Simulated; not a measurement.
**What moves the pressure of TlF?**

```xyz
2
Lattice="0.0000 2.7475 3.0400 2.5900 0.0000 3.0400 2.5900 2.7475 0.0000" Properties=species:S:1:pos:R:3 pbc="T T T"
Tl    0.0000    0.0000    0.0000
F     2.5900    2.7475    3.0400
```

Atoms are numbered in the order listed.

The geometry is COD entry 1010462, unchecked; take it as a test cell. It is an old determination, and later ones may differ.

Method: DFT, PBE, all-electron LAPW, scalar-relativistic.

Numerical set-up: a Γ-centred 9×9×9 k mesh, Fermi–Dirac smearing of 0.01 eV, basis error target 1 meV/atom, no spin polarisation.

Spin–orbit coupling is off unless a change turns it on.

In this reference run the pressure is 3.8 GPa (positive in compression). Each change below is made alone, on the same k mesh, with fractional coordinates held unless an atom is moved; x, y and z are the Cartesian axes.

Q: Order the changes by the shift of the pressure, most negative first.
A. atom 1 (Tl) moved by (0.0300, 0.0000, 0.0000) Å
B. functional r2scan
C. x and y strained by +4 %, z held
D. volume scaled by 1.02
E. volume scaled by 0.98
F. functional lda

A: F (-5.7 GPa), C (-3.6 GPa), B (-2.3 GPa), D (-0.9 GPa), A (0.0 GPa), E (+1.0 GPa).

Timing: 7 timed runs behind this (inputs of 2 atoms) needed 12 to 46 s of wall time each (median 33 s), on one thread (processor not recorded). The program was a development build.
